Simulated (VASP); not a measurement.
# Cu2O (Cuprite) (Pn-3m) in VASP: settings compared

The runs below take Cu2O (Cuprite) through relaxation of cell and atoms, single point, with revPBE+D3(BJ), revPBE+D4, PBE.

Everything below comes from runs of VASP 6.6.1. Logs are shortened: lines on timing, memory, paths and dates and some standing lists are left out, and cuts for length are marked.

**Experimental background.**

“Importance of surface oxygen vacancies for ultrafast hot carrier relaxation and transport in Cu2O”, 2021, arxiv:2103.03167 quotes, for a bulk crystal of Cu2O: band gap 2.17 eV (direct).

The runs below are set against these values where they give the same quantity.

**1. Starting point**

Symmetry: Pn-3m, No. 224, cubic system. The conventional cell has a = 4.260 Å, b = 4.260 Å, c = 4.260 Å, α = 90.00°, β = 90.00°, γ = 90.00°. Cu (site symmetry -3m) has 2 O at 1.84 Å as nearest neighbours. Around O (site symmetry -43m) lie 4 Cu at 1.84 Å.

**2. Relaxation of cell and atoms, revPBE+D3(BJ)**

INCAR reads:

```
SYSTEM = Cu2O
PREC = Accurate
ENCUT = 600
EDIFF = 1E-6
ISMEAR = -1
SIGMA = 0.05
LREAL = .FALSE.
LASPH = .TRUE.
NELM = 60
ALGO = Normal
ISIF = 3
LWAVE = .FALSE.
LCHARG = .FALSE.
GGA = RE
IVDW = 12
IBRION = 2
NSW = 40
EDIFFG = -0.01
```

KPOINTS reads:

```
Automatic mesh
0
G
  6 6 6
  0 0 0
```

POSCAR reads:

```
Cu2O
1.0
    4.2600000000      0.0000000000      0.0000000000
    0.0000000000      4.2600000000      0.0000000000
    0.0000000000      0.0000000000      4.2600000000
Cu O
4 2
Direct
    0.7500000000      0.2500000000      0.7500000000
    0.7500000000      0.7500000000      0.2500000000
    0.2500000000      0.7500000000      0.7500000000
    0.2500000000      0.2500000000      0.2500000000
    0.5000000000      0.5000000000      0.5000000000
    0.0000000000      0.0000000000      0.0000000000
```

Potentials or basis: VASP PAW PBE potentials, release 64 (Cu, O).

Started as:

```
cat potpaw_PBE.64/Cu/POTCAR potpaw_PBE.64/O/POTCAR > POTCAR
mpirun -np 1 vasp_std > vasp.out
```

OUTCAR:

```text
SYSTEM = Cu2O
   PREC = Accurate
   ENCUT = 600
   EDIFF = 1E-6
   ISMEAR = -1
   LREAL = .FALSE.
   LASPH = .TRUE.
   NELM = 60
   ISIF = 3
   GGA = RE
   IVDW = 12
   IBRION = 2
   NSW = 40
   EDIFFG = -0.01
 IVDW          = 12

 ion  position               nearest neighbor table
   1  0.750  0.250  0.750-   5 1.84   6 1.84
   2  0.750  0.750  0.250-   5 1.84   6 1.84
   3  0.250  0.750  0.750-   5 1.84   6 1.84
   4  0.250  0.250  0.250-   5 1.84   6 1.84
   5  0.500  0.500  0.500-   1 1.84   2 1.84   3 1.84   4 1.84
   6  0.000  0.000  0.000-   1 1.84   2 1.84   3 1.84   4 1.84

  LATTYP: Found a simple cubic cell.
 ALAT       =     4.2600000000

  Lattice vectors:

 A1 = (   4.2600000000,   0.0000000000,   0.0000000000)
 A2 = (   0.0000000000,   4.2600000000,   0.0000000000)
 A3 = (   0.0000000000,   0.0000000000,   4.2600000000)

Analysis of symmetry for initial positions (statically):
=====================================================================
 Subroutine PRICEL returns:
 Original cell was already a primitive cell.

 Routine SETGRP: Setting up the symmetry group for a
 simple cubic supercell.

 Subroutine GETGRP returns: Found 48 space group operations
 (whereof 24 operations were pure point group operations)
 out of a pool of 48 trial point group operations.

The static configuration has the point symmetry T_d .
 The point group associated with its full space group is O_h .

Analysis of symmetry for dynamics (positions and initial velocities):
=====================================================================
 Subroutine PRICEL returns:
 Original cell was already a primitive cell.

 Routine SETGRP: Setting up the symmetry group for a
 simple cubic supercell.

 Subroutine GETGRP returns: Found 48 space group operations
 (whereof 24 operations were pure point group operations)
 out of a pool of 48 trial point group operations.

The dynamic configuration has the point symmetry T_d .
 The point group associated with its full space group is O_h .

 Subroutine INISYM returns: Found 48 space group operations
 (whereof 24 operations are pure point group operations),
[... 164 lines left out ...]

 VOLUME and BASIS-vectors are now :
 -----------------------------------------------------------------------------
  energy-cutoff  :      600.00
  volume of cell :       77.31
      direct lattice vectors                 reciprocal lattice vectors
     4.260000000  0.000000000  0.000000000     0.234741784  0.000000000  0.000000000
     0.000000000  4.260000000  0.000000000     0.000000000  0.234741784  0.000000000
     0.000000000  0.000000000  4.260000000     0.000000000  0.000000000  0.234741784

 POSITION                                       TOTAL-FORCE (eV/Angst)
 -----------------------------------------------------------------------------------
      3.19500      1.06500      3.19500         0.000000     -0.000000     -0.000000
      3.19500      3.19500      1.06500         0.000000     -0.000000     -0.000000
      1.06500      3.19500      3.19500        -0.000000     -0.000000      0.000000
      1.06500      1.06500      1.06500        -0.000000      0.000000      0.000000
      2.13000      2.13000      2.13000        -0.000000      0.000000     -0.000000
      0.00000      0.00000      0.00000        -0.000000      0.000000     -0.000000
 -----------------------------------------------------------------------------------
    total drift:                                0.000000      0.000000      0.000000

  FREE ENERGIE OF THE ION-ELECTRON SYSTEM (eV)
  ---------------------------------------------------
  free  energy   TOTEN  =       -28.6799098497 eV

  energy  without entropy=      -28.6798291455  energy(sigma->0) =      -28.67986950

--------------------------------------- Ionic step        2  -------------------------------------------

 number of electron      55.9999983 magnetization

 Free energy of the ion-electron system (eV)
  ---------------------------------------------------
  ext. energy  EPLUGINS =         0.00000000
  ---------------------------------------------------
  free energy    TOTEN  =       -25.05607964 eV

  energy without entropy =      -25.05600694  energy(sigma->0) =      -25.05604329

 E-fermi :   5.2915     XC(G=0): -10.9398

 val. band max:        4.9673573857   @ k =   0.0000   0.0000   0.0000
 cond. band min:       5.5191738107   @ k =   0.0000   0.0000   0.0000
 fundamental gap:      0.5518164250
 Fermi energy:         5.2915498249

 k-point     1 :       0.0000    0.0000    0.0000
  band No.  band energies     occupation
      1     -15.3185      2.00000
      2     -14.5793      2.00000
      3      -2.3252      2.00000
      4      -2.3252      2.00000
      5      -2.3252      2.00000
      6       0.0770      2.00000
[... 709 lines left out ...]
     32       9.8948      0.00000
     33       9.8948      0.00000

------------------------ aborting loop because EDIFF is reached ----------------------------------------

 Edisp (eV)   -3.62456

 E8    (eV) :    -2.4446

  FORCE on cell =-STRESS in cart. coord.  units (eV):
  Direction    XX          YY          ZZ          XY          YZ          ZX
  --------------------------------------------------------------------------------------
  -------------------------------------------------------------------------------------
  Total       0.02350     0.02350     0.02350     0.00000     0.00000    -0.00000
  in kB       0.48964     0.48964     0.48964     0.00000     0.00000    -0.00000
  external pressure =        0.49 kB  Pullay stress =        0.00 kB

 VOLUME and BASIS-vectors are now :
 -----------------------------------------------------------------------------
  energy-cutoff  :      600.00
  volume of cell :       76.90
      direct lattice vectors                 reciprocal lattice vectors
     4.252569186 -0.000000000  0.000000000     0.235151965 -0.000000000  0.000000000
     0.000000000  4.252569186  0.000000000     0.000000000  0.235151965  0.000000000
    -0.000000000  0.000000000  4.252569186    -0.000000000 -0.000000000  0.235151965

 POSITION                                       TOTAL-FORCE (eV/Angst)
 -----------------------------------------------------------------------------------
      3.18943      1.06314      3.18943        -0.000000     -0.000000      0.000000
      3.18943      3.18943      1.06314         0.000000     -0.000000     -0.000000
      1.06314      3.18943      3.18943         0.000000      0.000000     -0.000000
      1.06314      1.06314      1.06314        -0.000000      0.000000      0.000000
      2.12628      2.12628      2.12628        -0.000000     -0.000000      0.000000
      4.25257     -0.00000      4.25257        -0.000000     -0.000000     -0.000000
 -----------------------------------------------------------------------------------
    total drift:                                0.000000      0.000000      0.000000

  FREE ENERGIE OF THE ION-ELECTRON SYSTEM (eV)
  ---------------------------------------------------
  free  energy   TOTEN  =       -28.6806411208 eV

  energy  without entropy=      -28.6805684154  energy(sigma->0) =      -28.68060477

 reached required accuracy - stopping structural energy minimisation
```

OSZICAR:

```text
N       E                     dE             d eps       ncg     rms          rms(c)
DAV:   1     0.550143647793E+03    0.55014E+03   -0.28145E+04  1320   0.296E+03
[... 17 lines left out ...]
DAV:   3    -0.250568829173E+02    0.10655E-01   -0.57703E-02  1735   0.525E+00    0.221E-01
DAV:   4    -0.250563549753E+02    0.52794E-03   -0.12940E-03  1978   0.511E-01    0.123E-01
DAV:   5    -0.250561426690E+02    0.21231E-03   -0.80557E-04  2313   0.531E-01    0.570E-02
DAV:   6    -0.250560798333E+02    0.62836E-04   -0.29707E-04  2116   0.240E-01    0.108E-02
DAV:   7    -0.250560808589E+02   -0.10256E-05   -0.30572E-05  1617   0.350E-02    0.400E-03
DAV:   8    -0.250560797591E+02    0.10998E-05   -0.99855E-07   885   0.112E-02    0.464E-04
DAV:   9    -0.250560796405E+02    0.11861E-06   -0.31714E-07   709   0.688E-03
   2 F= -.28680641E+02 E0= -.28680605E+02  d E =-.731271E-03
```

CONTCAR:

```text
Cu2O
   1.00000000000000
     4.2525691858395156   -0.0000000000000000    0.0000000000000000
     0.0000000000000000    4.2525691858395156    0.0000000000000000
    -0.0000000000000000    0.0000000000000000    4.2525691858395156
  Cu              O
     4     2
Direct
     0.7500000000000000    0.2500000000000000    0.7500000000000000
     0.7500000000000000    0.7500000000000000    0.2500000000000000
     0.2500000000000000    0.7500000000000000    0.7500000000000000
     0.2500000000000000    0.2500000000000000    0.2500000000000000
     0.5000000000000000    0.5000000000000000    0.5000000000000000
     1.0000000000000000    0.0000000000000000    1.0000000000000000

  0.00000000E+00  0.00000000E+00  0.00000000E+00
  0.00000000E+00  0.00000000E+00  0.00000000E+00
  0.00000000E+00  0.00000000E+00  0.00000000E+00
  0.00000000E+00  0.00000000E+00  0.00000000E+00
  0.00000000E+00  0.00000000E+00  0.00000000E+00
  0.00000000E+00  0.00000000E+00  0.00000000E+00
```

Run time: 86 s. Hardware: 1 thread of Intel Xeon Platinum 8488C (Sapphire Rapids), shared host; peak memory 0.23 GiB.

What came out:

```yaml
Free_energy: -28.6806 eV
Relaxed_volume: 12.82 Å³/atom
Relaxed_cell: a = 4.253 Å, b = 4.253 Å, c = 4.253 Å, α = 90.00°, β = 90.00°, γ = 90.00°
Space_group_after_relaxing_to_0.05_Å: Pn-3m (No. 224)
Energy_gained_by_relaxing: 0.1 meV/atom
Ionic_steps: 2
Pressure_after_relaxing: 0.0 GPa
Band_gap_on_the_k_mesh: 0.55 eV, direct
Dispersion_energy_per_atom: -0.604 eV
```

Step by step:
```
step  energy change (eV)  largest force (eV/Å)  pressure (GPa)  volume (Å³)
   1              0.0000                0.0000           -0.45        77.31
   2             -0.0007                0.0000            0.05        76.90
```

Final structure:
```xyz
6
Lattice="4.2526 0.0000 0.0000 0.0000 4.2526 0.0000 0.0000 0.0000 4.2526" Properties=species:S:1:pos:R:3 pbc="T T T"
Cu    3.1894    1.0631    3.1894
Cu    3.1894    3.1894    1.0631
Cu    1.0631    3.1894    3.1894
Cu    1.0631    1.0631    1.0631
O     2.1263    2.1263    2.1263
O     4.2526    0.0000    4.2526
```

Levels at points of the mesh, in eV from the valence-band top:
```csv
k point,band 25,band 26,band 27,band 28,band 29,band 30,band 31,band 32
"(0.00, 0.00, 0.00)",-1.60,0.00,0.00,0.00,0.55,1.24,1.24,8.01
"(0.50, 0.00, 0.00)",-1.21,-1.21,-0.39,-0.39,2.28,2.28,4.25,4.25
"(0.50, 0.50, 0.00)",-1.23,-1.23,-0.66,-0.66,1.94,1.94,3.87,3.87
"(0.50, 0.50, 0.50)",-0.99,-0.58,-0.58,-0.58,2.47,2.47,2.47,4.93
```

Caveat: the PAW data sets were made with another functional, which shifts forces and pressure a little.

**3. Relaxation of cell and atoms, revPBE+D4**

INCAR reads:

```
PREC     = Accurate       # precision mode
ENCUT    = 600            # plane-wave cutoff, eV
EDIFF    = 1E-6           # SCF threshold, eV
ISMEAR   = -1             # smearing method
SIGMA    = 0.05           # smearing width, eV
LREAL    = F              # projectors in reciprocal space
LASPH    = T              # aspherical terms in the spheres
NELM     = 60             # most SCF steps
ALGO     = Normal         # electronic algorithm
ISIF     = 3              # what is computed and relaxed
LWAVE    = F              # write WAVECAR
LCHARG   = F              # write CHGCAR
GGA      = RE             # functional
IVDW     = 13             # dispersion correction
IBRION   = 2              # ionic algorithm
NSW      = 40             # ionic steps
EDIFFG   = -0.02          # ionic threshold
```

KPOINTS reads:

```
Automatic mesh
0
Gamma
  6 6 6
```

POSCAR is that of step 2.

Potentials or basis: VASP PAW PBE potentials, release 64 (Cu, O).

Started as:

```
cat potpaw_PBE.64/Cu/POTCAR potpaw_PBE.64/O/POTCAR > POTCAR
mpirun -np 1 vasp_std > vasp.out
```

Wall time 52 s (1 thread of Intel Xeon Platinum 8488C (Sapphire Rapids), shared host); peak memory 0.22 GiB.

It converged, with:

* Free energy: -28.7547 eV
* Pressure after relaxing: 0.0 GPa
* Band gap on the k mesh: 0.54 eV, direct
* Dispersion energy per atom: -0.613 eV

Final structure:
```
CELL_PARAMETERS angstrom
4.26000 0.00000 0.00000
0.00000 4.26000 0.00000
0.00000 0.00000 4.26000
ATOMIC_POSITIONS crystal
Cu 0.75000 0.25000 0.75000
Cu 0.75000 0.75000 0.25000
Cu 0.25000 0.75000 0.75000
Cu 0.25000 0.25000 0.25000
O 0.50000 0.50000 0.50000
O 0.00000 0.00000 0.00000
```

Levels at points of the mesh, in eV from the valence-band top:
```tsv
k point	band 26	band 27	band 28	band 29	band 30	band 31
(0.00, 0.00, 0.00)	0.00	0.00	0.00	0.54	1.26	1.26
(0.50, 0.00, 0.00)	-1.20	-0.39	-0.39	2.27	2.27	4.25
(0.50, 0.50, 0.00)	-1.22	-0.65	-0.65	1.93	1.93	3.86
(0.50, 0.50, 0.50)	-0.57	-0.57	-0.57	2.47	2.47	2.47
```

Caveat: the relaxation stopped at its first step, so nothing moved; the PAW data sets were made with another functional, which shifts forces and pressure a little.

**4. Single point, PBE**

INCAR reads:

```
SYSTEM = Cu2O
ALGO = Fast
EDIFF = 1E-7
ENCUT = 520
GGA = PE
ISIF = 2
ISMEAR = 0
LASPH = .TRUE.
LCHARG = .FALSE.
LREAL = .FALSE.
LWAVE = .FALSE.
NBANDS = 37
NELM = 100
PREC = Accurate
SIGMA = 0.012
```

KPOINTS reads:

```
k-points
0
G
  6 6 6
  0 0 0
```

POSCAR is that of step 3.

Started as:

```
cat potpaw_PBE.64/Cu/POTCAR potpaw_PBE.64/O/POTCAR > POTCAR
mpirun -np 1 vasp_std > vasp.out
```

Wall time 24 s (1 thread of Intel Xeon 6975P-C (Granite Rapids), shared host); peak memory 0.19 GiB.

It converged, with:

```yaml
Free_energy: -27.2536 eV
Pressure: 4.1 GPa
Band_gap_on_the_k_mesh: 0.54 eV, direct
```

Levels at points of the mesh, in eV from the valence-band top:
```tsv
k point	band 24	band 25	band 26	band 27	band 28	band 29	band 30	band 31	band 32	band 33
(0.00, 0.00, 0.00)	-1.57	-1.57	0.00	0.00	0.00	0.54	1.25	1.25	7.95	7.95
(0.50, 0.00, 0.00)	-1.69	-1.20	-1.20	-0.39	-0.39	2.27	2.27	4.24	4.24	7.43
(0.50, 0.50, 0.00)	-1.48	-1.21	-1.21	-0.65	-0.65	1.92	1.92	3.86	3.86	6.82
(0.50, 0.50, 0.50)	-1.63	-0.99	-0.57	-0.57	-0.57	2.46	2.46	2.46	4.90	4.90
```

**5. The reference run**

An earlier run on the cell as given: functional PBE; potentials or basis VASP PAW PBE potentials, release 64 (Cu, O); cutoff 520 eV; k mesh 6 × 6 × 6; occupations fermi-dirac, width 0.05 eV; no spin polarisation.

- Pressure: 4.0 GPa
- Band gap on the k mesh: 0.54 eV, direct

**6. Summary**

```csv
task,level,cell,cutoff (eV),smearing,gap on the mesh (eV),pressure (GPa)
relaxation of cell and atoms,revPBE+D3(BJ),relaxed,600,fermi-dirac 0.05 eV,0.55,0.0
relaxation of cell and atoms,revPBE+D4,relaxed,600,fermi-dirac 0.05 eV,0.54,0.0
single point,PBE,as given,520,gaussian 0.012 eV,0.54,4.1
single point,PBE,as given,520,fermi-dirac 0.05 eV,0.54,4.0
```

Alike in all rows: potentials or basis VASP PAW PBE potentials, release 64 (Cu, O); no spin polarisation; k mesh 6 × 6 × 6.

Caveats: the PAW data sets were made with another functional, which shifts forces and pressure a little (some runs); the relaxation stopped at its first step, so nothing moved (some runs).

Total energies depend on the potentials used, so only differences within one code and one set of settings carry meaning.

**7. How close it comes**

Step 4. A measured gap of Cu2O is 2.17 eV (direct; quoted in “Importance of surface oxygen vacancies for ultrafast hot carrier relaxation and transport in Cu2O”, 2021, arxiv:2103.03167); the calculated 0.54 eV misses it by -1.63 eV. So large a miss can be the level of theory's own, or it may mean another phase, state or a wrong row. The value is that of PBE on a finite k mesh, which can miss the band edges, without temperature or zero-point motion. Semilocal functionals fall short of measured gaps as a rule.
